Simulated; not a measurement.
# Ti4O5: densities and their differences, part 2 of 2

For Ti4O5 at its listed geometry, this session asks how the density differs from that of free atoms, which states sit where, where a hole goes, how the density follows a moved atom, how expansion changes the bonding charge and how the functional moves the density.

DFT PBE, scalar-relativistic, plane waves, PAW. The steps go on from the part before.

## (5) Removing 0.5 electron a cell

A uniform background keeps the cell neutral, and the atoms stay fixed.

Input file input.yaml:

```yaml
crystal:
  lattice:
    - [0.0, 0.0, 4.1505709582]
    - [-3.3061679222, 3.3061679222, 2.0752854791]
    - [-3.3061679222, -3.3061679222, 2.0752854791]
  atoms:
    - { symbol: Ti, position: [0.21654752, 0.39215, 0.17475497] }
    - { symbol: Ti, position: [0.39130248, 0.82524504, 0.39215] }
    - { symbol: Ti, position: [0.60869752, 0.17475496, 0.60785] }
    - { symbol: Ti, position: [0.78345248, 0.60785, 0.82524503] }
    - { symbol: O, position: [0.31074964, 0.5981205, 0.78038022] }
    - { symbol: O, position: [0.09112985, 0.21961979, 0.59812051] }
    - { symbol: O, position: [0.90887014, 0.78038022, 0.40187949] }
    - { symbol: O, position: [0.68925036, 0.40187949, 0.21961978] }
    - { symbol: O, position: [0.5, 0.0, 0.0] }
total_charge: 0.5
basis:
  ecutwfc: 500
  fft_grid_basis: typed
kpoints:
  mp_grid: { grid: [8, 8, 8] }
hamiltonian:
  xc: pbe
scf:
  occupations: { method: gaussian, width: 0.05 }
output:
  forces: true
  stress: true
  eigenvalues: true
  bader: true
  write_density: true
  volumetric_format: npy
```

On the command line:

```
> dft run input.yaml --threads 2 --pin off --max-ram 4096MiB --backend cpu --events-out ev --progress --plain --runs-dir out
```

The log of the run:

```text
Warning: RAYON_NUM_THREADS=2 ignored (pool sized by the plan → 2); use --threads N
Engine: dft, aarch64-unknown-linux-gnu
Pseudopotentials: kind: paw
Pseudopotential: Ti, paw, valence charge 12, recommended cutoff 420 eV (normal), Ti.paw
Pseudopotential: O, paw, valence charge 6, recommended cutoff 420 eV (normal), O.paw
Functional definition: PBE
  parameter kappa = 0.804
  parameter beta = 0.06672455060314922
  exchange = pbe_x(kappa = kappa, mu = beta*pi^2/3)
  correlation = pbe_c(beta = beta)
Crystal: 9 atoms, lattice volume = 90.738 Å³
Basis set: ecut = 500 eV, 2295 PW (Γ), exchange–correlation on 64×80×80 points (8 copies of the dense FFT grid, shifted against one another)
Bands: 48, of which v1, the nominal top of the filled ones, is band 39 counted from 1 (38 counted from 0)
Symmetry: 8 space group operations
Space group: I4/m (ITA 87), of the structure as read, at distance tolerance 4.5e-5 Å
k-points: 78 of 512
Non-local potential: Ti, projectors of the file, l = 0: 3, l = 1: 2, l = 2: 3, l = 3: 1
Non-local potential: O, projectors of the file, l = 0: 2, l = 1: 2, l = 2: 1
PAW form: soft (Blöchl's): semilocal exchange-correlation on the pseudo side does not see the compensation charge
PAW one-centre angular grid: Ti, 590 points (default); XC on 64 Gauss nodes
PAW one-centre angular grid: O, 110 points (default); XC on 64 Gauss nodes
Initial density: superposition of atomic densities (neutral atoms scaled as one to the charged cell's electrons: chi_scale 0, normalization atom), corrected by the library's trained network
Initial wavefunctions: pseudopotential atomic-orbital guess
Functional: x = pbe(κ = 0.804, μ = 0.2195149727645171), c = pbe(β = 0.06672455060314922)
SCF iter   1: F=—  HF=-12855.427108 eV  |F-HF|=—  |Δ(HF+E_count)|=         —  Δρ=1.40e-2  dr2=1.21e-1  ethr=1.77e-3  ⟨swp⟩=5.1  Hψ=14351  notcnv=0
preconditioner: auto → LDOS  [metal: Δε(μ)=0.010 eV  Ē_g=10.021 eV  σ=0.050 eV  W_gap=0.11  n_scr=32 (ndim 8)  ℏωp=26.3 eV  f_vac=0.028  D(μ)=4.08/eV (n_scr^D=36)  β→1.0]
SCF iter   2: F=—  HF=-12855.419409 eV  |F-HF|=—  |Δ(HF+E_count)|=   7.70e-3  Δρ=1.03e-2  dr2=5.67e-2  ethr=1.56e-4  ⟨swp⟩=2.8  Hψ=8083  notcnv=0  defer=186
SCF iter   3: F=—  HF=-12855.400790 eV  |F-HF|=—  |Δ(HF+E_count)|=   1.86e-2  Δρ=1.12e-3  dr2=8.60e-4  ethr=7.31e-5  ⟨swp⟩=2.6  Hψ=6626  notcnv=0  defer=186
SCF iter   4: F=—  HF=-12855.400911 eV  |F-HF|=—  |Δ(HF+E_count)|=   1.21e-4  Δρ=4.02e-4  dr2=1.16e-4  ethr=1.11e-6  ⟨swp⟩=2.0  Hψ=5295  notcnv=0  defer=186
SCF iter   5: F=—  HF=-12855.400900 eV  |F-HF|=—  |Δ(HF+E_count)|=   1.09e-5  Δρ=9.86e-5  dr2=6.92e-6  ethr=1.49e-7  ⟨swp⟩=2.0  Hψ=5120  notcnv=0  defer=186
SCF iter   6: F=—  HF=-12855.400901 eV  |F-HF|=—  |Δ(HF+E_count)|=   5.32e-7  Δρ=2.52e-5  dr2=4.11e-7  ethr=8.93e-9  ⟨swp⟩=2.0  Hψ=5129  notcnv=0  defer=186
SCF iter   7: F=-12855.400901 eV  HF=-12855.400901 eV  |F-HF|=1.49e-8  |Δ(HF+E_count)|=   2.67e-7  Δρ=5.02e-6  dr2=1.22e-8  ethr=1.29e-10  ⟨swp⟩=13.0  Hψ=16720  notcnv=0
SCF 1 converged in 7 iterations: F = -12855.400901 eV  dr2 = 1.22e-8
SCF converged after 7 iterations
Free energy (F): -12855.400901 eV
Harris-Foulkes:  -12855.400901 eV  (|F-HF|=1.49e-8)
Internal energy: -12855.396010 eV  (E = F + TS)
E sigma→0 (E₀):  -12855.398456 eV
Entropy (-TS):   -0.004891 eV (-0.543 meV/atom)
Fermi energy:    15.049677 eV
--- Per-component energies (eV) ---
  E_band       = -533.051108
  E_kinetic    = 1968.230980
  E_local      = -4576.025406  (includes V_loc(G=0)·N_el)
  E_nonlocal   = 267.608348
  E_hartree    = 1812.925682
  E_xc         = -759.693840
  E_vxc        = -960.407012  (∫ρ·V_xc dr)
  E_paw        = -4978.749647  (= ΣΔE_a)
  E_vpaw       = -858.314057  (= ΣTr[D̂ρ^β])
  E_aug_tail   = 0.005387  (compensation charges beyond the density's cutoff)
  E_ewald      = -6589.697514
  E_smearing   = -0.004891  (= −TS)
  E_closure    = 0.000000  (closes the sum)
  E_deformation_potential = 11.360033  (in the stress; not in F)
  Σ components = -12855.400901   (vs F -12855.400901, Δ=0.00e0)
--- Forces (eV/Å), atoms counted from 1 ---
  atom   1  Ti     0.04316052    -0.20184687    -0.00000000
  atom   2  Ti     0.20184687     0.04316052     0.00000000
  atom   3  Ti    -0.20184687    -0.04316052     0.00000000
  atom   4  Ti    -0.04316052     0.20184687    -0.00000000
  atom   5  O     -0.07889679    -0.11735855     0.00000000
  atom   6  O      0.11735855    -0.07889679     0.00000000
  atom   7  O     -0.11735855     0.07889679    -0.00000000
  atom   8  O      0.07889679     0.11735855     0.00000000
  atom   9  O      0.00000000     0.00000000     0.00000000
  max |Σ_I F_I| component: 6.94e-17 eV/Å
--- Stress (GPa, compression-positive) ---
        6.296859      -0.000002       0.000000
        0.000002       6.296859       0.000000
       -0.000000       0.000000       6.043168
  P = ⅓ Tr σ = 6.2123 GPa (62.123 kbar)
--- Band table (eV; the first three rows and the last of 78) ---
  k-point 0: bands = ["-43.1715", "-43.0607", "-43.0461", "-43.0461", "-19.7352", "-19.5918", "-19.5826", "-19.5826", "-19.5464", "-19.5464", "-19.3923", "-19.3403", "-19.2586", "-19.2468", "-19.1343", "-19.1343", "-6.4329", "-5.4070", "-5.4070", "-5.2047", "-5.0193", "7.4197", "7.4999", "7.4999", "7.6948", "7.8414", "8.3864", "8.3864", "8.6070", "8.8690", "8.8690", "8.9737", "9.4033", "10.4619", "10.5563", "10.5563", "14.0178", "14.0178", "14.5236", "15.0226", "15.4123", "15.6940", "15.6940", "15.7143", "15.7143", "15.9357", "16.3528", "16.9717"]
  k-point 1: bands = ["-43.1679", "-43.0683", "-43.0459", "-43.0422", "-19.7368", "-19.5971", "-19.5863", "-19.5615", "-19.5545", "-19.5469", "-19.3809", "-19.3409", "-19.2562", "-19.2494", "-19.1511", "-19.1311", "-6.3793", "-5.4414", "-5.4115", "-5.2262", "-5.0145", "7.2518", "7.4137", "7.6938", "7.6989", "7.9256", "8.3823", "8.4405", "8.7204", "8.7579", "8.9036", "9.1793", "9.3532", "10.2975", "10.4027", "10.5169", "13.7925", "13.9838", "14.5661", "15.0550", "15.4057", "15.6212", "15.6865", "15.7444", "15.9383", "16.0539", "16.4689", "16.9255"]
  k-point 2: bands = ["-43.1576", "-43.0837", "-43.0455", "-43.0377", "-19.7366", "-19.6276", "-19.5710", "-19.5583", "-19.5483", "-19.5275", "-19.3547", "-19.3413", "-19.2580", "-19.2574", "-19.1922", "-19.1226", "-6.2329", "-5.5138", "-5.4270", "-5.2885", "-5.0163", "7.1655", "7.3565", "7.7094", "7.8260", "8.0437", "8.4422", "8.4943", "8.5855", "9.0008", "9.0397", "9.2807", "9.4663", "9.7326", "10.2485", "10.4296", "13.3070", "13.9086", "14.6084", "15.1860", "15.4820", "15.5166", "15.6897", "15.8690", "16.2258", "16.2293", "16.7387", "16.7926"]
  k-point 77: bands = ["-43.1069", "-43.0842", "-43.0842", "-43.0469", "-19.7484", "-19.7148", "-19.6621", "-19.6621", "-19.5257", "-19.5257", "-19.4461", "-19.3499", "-19.1863", "-19.1559", "-19.1559", "-19.1182", "-5.3301", "-5.3101", "-5.3101", "-5.0814", "-5.0364", "6.7751", "6.7751", "6.7990", "7.2103", "7.8917", "7.8917", "8.2319", "8.4369", "8.4430", "8.4430", "8.5910", "8.5910", "8.6045", "9.9407", "10.4221", "14.6549", "15.2613", "15.2613", "15.6446", "15.7517", "15.7517", "16.0583", "16.4087", "16.4087", "16.4972", "16.5280", "16.7851"]
--- Bader charges: 9 sites ---
  site symbol  charge [e]  shift [e]
     0     Ti      1.7876     0.0007
     1     Ti      1.7876     0.0007
     2     Ti      1.7876     0.0007
     3     Ti      1.7876     0.0007
     4      O     -1.3415     0.0003
     5      O     -1.3415     0.0003
     6      O     -1.3415     0.0003
     7      O     -1.3415     0.0003
     8      O     -1.2844     0.0015
  estimated error of the sums over rays = 4.9e-4 e
```

Run time: 79 s. Hardware: 2 threads of Arm Neoverse N1, shared host; peak memory 0.59 GiB.

Change of density for each electron removed.

Density after less before, for each carrier, in a lattice plane of the grid's cell (edges 4.15 and 5.12 Å, at 0.392 of the third edge), which holds Ti and O.

Values in 10⁻³ per Å³, 12 rows by 10 columns:
```
-12.14 -12.73 -10.13  -3.60  -4.30 -10.65 -12.65 -11.57  -5.20  -5.70
-11.85 -12.30  -8.78  -4.78  -2.86  -5.78  -9.75 -12.92  -9.55  -3.51
 -5.55 -10.33  -8.84  -5.95  -0.76  -2.76  -7.53  -9.61  -9.38  -2.46
 -4.91  -6.60  -7.33  -8.37  -3.62  -0.08  -7.76  -7.93  -6.79  -5.47
 -8.66  -7.15  -5.55  -7.72  -8.59  -1.48  -7.10  -8.65  -5.77  -6.40
 -5.23  -5.28  -4.88  -5.83  -7.45  -4.13  -3.74  -7.37  -5.98  -4.86
 -5.71  -1.28  -5.77  -7  -5.96  -5.80  -5.85  -5.99  -6  -6.91
-24.39  -6.32 -13.49 -20.87  -7.09  -7.91 -19.79 -17.50  -6.98  -8.98
-19.12 -62.28 -33.01 -53.73  -8.26  -5.95 -32.64 -36.62 -19.59  -3.88
  3.11 -11.99 -65.78 -38.60   6.14  -1.61 -15.75 -24.51 -23.35  -4.88
 -8.31 -33.35 -43.93 -26.63 -44.84 -11.47  -6.75 -10.01 -10.51  -6.84
-10.70 -18.09 -20.24   1.95 -19.57 -18.87 -11.13  -6.36  -3.49  -6.02
```
Columns run along the first of these edges and rows up along the second, over one cell in 10 and 12 even steps from the bottom left corner. Atoms in the plane (fractional): Ti at (0.22, 0.17), O at (0.69, 0.22).

**Describe the change of density.**

In space (atomic cells sized by Bader volumes, not orbital character) the change of density that the hole brings, screening included, divides as Ti about 50 % and O about 50 %; this need not match the band edge's orbital character.
Outside the cores it is densest at the edge of the Ti core regions.
There is almost no counter-flow of charge.

## (6) Moving Ti1 by 0.10 Å

The shift is (0.048, -0.035, -0.080) Å; all periodic copies of the atom move with it.

Input file input.yaml:

```yaml
crystal:
  lattice:
    - [0.0, 0.0, 4.1505709582]
    - [-3.3061679222, 3.3061679222, 2.0752854791]
    - [-3.3061679222, -3.3061679222, 2.0752854791]
  atoms:
    - { symbol: Ti, position: [0.2044956087, 0.3796027036, 0.1726678635] }
    - { symbol: Ti, position: [0.39130248, 0.82524504, 0.39215] }
    - { symbol: Ti, position: [0.60869752, 0.17475496, 0.60785] }
    - { symbol: Ti, position: [0.78345248, 0.60785, 0.82524503] }
    - { symbol: O, position: [0.31074964, 0.5981205, 0.78038022] }
    - { symbol: O, position: [0.09112985, 0.21961979, 0.59812051] }
    - { symbol: O, position: [0.90887014, 0.78038022, 0.40187949] }
    - { symbol: O, position: [0.68925036, 0.40187949, 0.21961978] }
    - { symbol: O, position: [0.5, 0.0, 0.0] }
basis:
  ecutwfc: 500
  fft_grid_basis: typed
kpoints:
  mp_grid: { grid: [8, 8, 8] }
hamiltonian:
  xc: pbe
scf:
  occupations: { method: gaussian, width: 0.05 }
output:
  forces: true
  stress: true
  eigenvalues: true
  bader: true
  write_density: true
  volumetric_format: npy
```

On the command line:

```
> dft run input.yaml --threads 2 --pin off --max-ram 4096MiB --backend cpu --events-out ev --progress --plain --runs-dir out
```

The log of the run (excerpt; [...] marks lines left out):

```text
Warning: RAYON_NUM_THREADS=2 ignored (pool sized by the plan → 2); use --threads N
[...]
Pseudopotentials: kind: paw
Pseudopotential: Ti, paw, valence charge 12, recommended cutoff 420 eV (normal), Ti.paw
Pseudopotential: O, paw, valence charge 6, recommended cutoff 420 eV (normal), O.paw
Functional definition: PBE
[...]
Crystal: 9 atoms, lattice volume = 90.738 Å³
[...]
  P = ⅓ Tr σ = 3.1523 GPa (31.523 kbar)
--- Band table (eV; the first three rows and the last of 260) ---
[...]
--- Bader charges: 9 sites ---
  site symbol  charge [e]  shift [e]
     0     Ti      1.7007     0.0010
     1     Ti      1.7008     0.0007
     2     Ti      1.6977     0.0007
     3     Ti      1.7102     0.0007
     4      O     -1.3721     0.0003
     5      O     -1.3731     0.0003
     6      O     -1.3721     0.0002
     7      O     -1.3715     0.0005
     8      O     -1.3205     0.0018
  estimated error of the sums over rays = 4.8e-4 e
```

Run time: 3.2 min. Hardware: 2 threads of Arm Neoverse N1, shared host; peak memory 1.1 GiB.

Change of the density less the rigid motion of the neutral atom's own density.

About 0.12 e is rearranged in the cell. The largest gain outside the cores, 0.02 e/Å³, lies at the edge of the O core regions, and the largest loss, 0.02 e/Å³, at the edge of the Ti core regions.

The force on it changes by 1.19 eV/Å along the move, against it: a stiffness of about 12 eV/Å² for this sublattice shift.

## (7) The cell at 112 % of its volume

Fractional coordinates and the k mesh are kept.

Input file input.yaml:

```yaml
crystal:
  lattice:
    - [0.0, 0.0, 4.310363044]
    - [-3.4334514872, 3.4334514872, 2.155181522]
    - [-3.4334514872, -3.4334514872, 2.155181522]
  atoms:
    - { symbol: Ti, position: [0.21654752, 0.39215, 0.17475497] }
    - { symbol: Ti, position: [0.39130248, 0.82524504, 0.39215] }
    - { symbol: Ti, position: [0.60869752, 0.17475496, 0.60785] }
    - { symbol: Ti, position: [0.78345248, 0.60785, 0.82524503] }
    - { symbol: O, position: [0.31074964, 0.5981205, 0.78038022] }
    - { symbol: O, position: [0.09112985, 0.21961979, 0.59812051] }
    - { symbol: O, position: [0.90887014, 0.78038022, 0.40187949] }
    - { symbol: O, position: [0.68925036, 0.40187949, 0.21961978] }
    - { symbol: O, position: [0.5, 0.0, 0.0] }
basis:
  ecutwfc: 500
  fft_grid_basis: typed
kpoints:
  mp_grid: { grid: [8, 8, 8] }
hamiltonian:
  xc: pbe
scf:
  occupations: { method: gaussian, width: 0.05 }
output:
  forces: true
  stress: true
  eigenvalues: true
  bader: true
  write_density: true
  volumetric_format: npy
  elf: true
```

On the command line:

```
> dft run input.yaml --threads 2 --pin off --max-ram 4096MiB --backend cpu --events-out ev --progress --plain --runs-dir out
```

The log of the run (excerpt; [...] marks lines left out):

```text
Warning: RAYON_NUM_THREADS=2 ignored (pool sized by the plan → 2); use --threads N
[...]
Pseudopotentials: kind: paw
Pseudopotential: Ti, paw, valence charge 12, recommended cutoff 420 eV (normal), Ti.paw
Pseudopotential: O, paw, valence charge 6, recommended cutoff 420 eV (normal), O.paw
Functional definition: PBE
[...]
Crystal: 9 atoms, lattice volume = 101.626 Å³
[...]
  P = ⅓ Tr σ = -18.2223 GPa (-182.223 kbar)
--- Band table (eV; the first three rows and the last of 78) ---
[...]
--- Bader charges: 9 sites ---
  site symbol  charge [e]  shift [e]
     0     Ti      1.7157     0.0003
     1     Ti      1.7157     0.0003
     2     Ti      1.7157     0.0003
     3     Ti      1.7157     0.0003
     4      O     -1.3829     0.0004
     5      O     -1.3829     0.0004
     6      O     -1.3829     0.0004
     7      O     -1.3829     0.0004
     8      O     -1.3313     0.0004
  estimated error of the sums over rays = 4.7e-4 e
```

It took 91 s on 2 threads of Arm Neoverse N1, shared host; peak memory 0.62 GiB.

Deformation density at this volume.

Deformation density in a lattice plane of the grid's cell (edges 4.31 and 5.31 Å, at 0.392 of the third edge), which holds Ti and O.

Ten even steps from '0' (-158 × 10⁻³ e/Å³) to '9' (140.44 × 10⁻³ e/Å³):
```
44444444444444444444
44444555555444443334
44444556655444443333
44444556665544444444
54444456666544444555
65544445565544445566
77654444555544445567
77654444444444444567
77654433333333334456
66654433334443333445
55554443444554444444
44444444456777654444
44434444567899876544
56545654568988888754
46754764568985579975
31220121258997579985
41020011136899999986
54465356445678999986
54566336654566777766
54455434554445555555
```
Columns run along the first of these edges and rows up along the second, over one cell in 20 and 20 even steps from the bottom left corner. Atoms in the plane (fractional): Ti at (0.22, 0.17), O at (0.69, 0.22).

**Where does charge go when the atoms form this crystal?**

O–Ti (2.08 Å): Δρ is +0.03 e/Å³ at the midpoint: little charge gathers at the midpoint. Ti–Ti (2.94 Å): Δρ is about zero at the midpoint. O–Ti (2.16 Å): Δρ is +0.01 e/Å³ at the midpoint, with little build-up between the atoms. Outside the cores the largest gain is 0.16 e/Å³, at the edge of the O core regions, and the largest loss 0.07 e/Å³, at the edge of the Ti core regions. In all about 0.23 e an atom is rearranged against the free atoms. Bader charges: Ti +1.72 and O −1.37 e.

**Metal or insulator at this level?**

It is metallic at this level of theory.

## (8) The same cell with r2SCAN

Input file input.yaml:

```yaml
crystal:
  lattice:
    - [0.0, 0.0, 4.1505709582]
    - [-3.3061679222, 3.3061679222, 2.0752854791]
    - [-3.3061679222, -3.3061679222, 2.0752854791]
  atoms:
    - { symbol: Ti, position: [0.21654752, 0.39215, 0.17475497] }
    - { symbol: Ti, position: [0.39130248, 0.82524504, 0.39215] }
    - { symbol: Ti, position: [0.60869752, 0.17475496, 0.60785] }
    - { symbol: Ti, position: [0.78345248, 0.60785, 0.82524503] }
    - { symbol: O, position: [0.31074964, 0.5981205, 0.78038022] }
    - { symbol: O, position: [0.09112985, 0.21961979, 0.59812051] }
    - { symbol: O, position: [0.90887014, 0.78038022, 0.40187949] }
    - { symbol: O, position: [0.68925036, 0.40187949, 0.21961978] }
    - { symbol: O, position: [0.5, 0.0, 0.0] }
basis:
  ecutwfc: 500
  fft_grid_basis: typed
kpoints:
  mp_grid: { grid: [8, 8, 8] }
hamiltonian:
  xc: r2scan
scf:
  occupations: { method: gaussian, width: 0.05 }
output:
  forces: true
  stress: true
  eigenvalues: true
  bader: true
  write_density: true
  volumetric_format: npy
```

On the command line:

```
> dft run input.yaml --threads 2 --pin off --max-ram 4096MiB --backend cpu --events-out ev --progress --plain --runs-dir out
```

The log of the run (excerpt; [...] marks lines left out):

```text
Warning: RAYON_NUM_THREADS=2 ignored (pool sized by the plan → 2); use --threads N
[...]
Pseudopotentials: kind: paw
Pseudopotential: Ti, paw, valence charge 12, recommended cutoff 500 eV (meta_gga), Ti.paw
Pseudopotential: O, paw, valence charge 6, recommended cutoff 500 eV (meta_gga), O.paw
Functional definition: r2SCAN
[...]
Crystal: 9 atoms, lattice volume = 90.738 Å³
[...]
  P = ⅓ Tr σ = -1.5717 GPa (-15.717 kbar)
--- Band table (eV; the first three rows and the last of 78) ---
[...]
--- Bader charges: 9 sites ---
  site symbol  charge [e]  shift [e]
     0     Ti      1.7772     0.0004
     1     Ti      1.7772     0.0004
     2     Ti      1.7772     0.0004
     3     Ti      1.7772     0.0004
     4      O     -1.4315     0.0001
     5      O     -1.4315     0.0001
     6      O     -1.4315     0.0001
     7      O     -1.4315     0.0001
     8      O     -1.3827     0.0012
  estimated error of the sums over rays = 4.5e-4 e
```

Run time: 1.9 min. Hardware: 2 threads of Arm Neoverse N1, shared host; peak memory 0.76 GiB.

Density with r2SCAN less that of the base run, valid outside the PAW spheres.

The difference in a lattice plane of the grid's cell (edges 4.15 and 5.12 Å, at 0.392 of the third edge), which holds Ti and O.

Ten even steps from ' ' (-51.68 × 10⁻³ e/Å³) to '@' (24.76 × 10⁻³ e/Å³):
```
************++++************************
****************************************
++++++********######******++++++++++++++
++++++++****##########****++++++++++++++
****++++++******************++++********
****************************++**********
######**********++++++++**********######
%%%%####********++++++++++********####%%
%%%%######********++++++++**********####
########************++++++************##
****************************************
**++++++**********######%%######********
******************##%%@@@@@@@@%%##******
##%%%%**##%%##****##%%@@@@##%%@@@@##****
**@@##====##%%##****%%@@##::..**@@%%##++
++**++::..::==++++++##@@%%--  ::##@@##**
++++++--....::++++++**%%@@%%****%%@@%%**
****##%%++--++%%%%**++**##%%@@@@@@@@%%##
******%%%%####%%%%********####%%%%######
****************************************
```
Columns run along the first of these edges and rows up along the second, over one cell in 20 and 20 even steps from the bottom left corner. Atoms in the plane (fractional): Ti at (0.22, 0.17), O at (0.69, 0.22).

**What differs between the two levels of theory?**

r2SCAN has more density at the edge of the O core regions (up to 0.03 e/Å³) and less at the edge of the Ti core regions (by 0.01 e/Å³). Bader charges are Ti +1.71 and O −1.36 e with PBE and Ti +1.78 and O −1.42 e with r2SCAN.

## (9) What came out

The summary covers parts 1 to 2.

| quantity | value |
| --- | --- |
| gap on the mesh | none (metal) |
| pressure | 2.6 GPa |
| Bader charges | Ti +1.71, O -1.37 to -1.32 e |
| the states at the Fermi level | Ti 3d (90 %) and O 2p (10 %) |
| stiffness against the shift of Ti1 | 11.9 eV/Å² |
| at 112 % volume | -18.2 GPa, gap none (metal), Bader Ti +1.72, O -1.38 to -1.33 e |
| with r2SCAN | gap none (metal), -1.6 GPa, 1.9 min against 84 s |

In words: O–Ti (2.01 Å): Δρ is +0.03 e/Å³ at the midpoint: little charge gathers at the midpoint. Ti–Ti (2.83 Å): Δρ is about zero at the midpoint. In space (atomic cells sized by Bader volumes, not orbital character) the change of density that the hole brings, screening included, divides as Ti about 50 % and O about 50 %; this need not match the band edge's orbital character. O–Ti goes from 2.01 to 2.08 Å with the volume, and the deformation density at its midpoint stays at +0.03 e/Å³. r2SCAN has more density at the edge of the O core regions (up to 0.03 e/Å³) and less at the edge of the Ti core regions (by 0.01 e/Å³). Spin polarisation is off in the runs that give these values; a magnetic solution could lie lower.
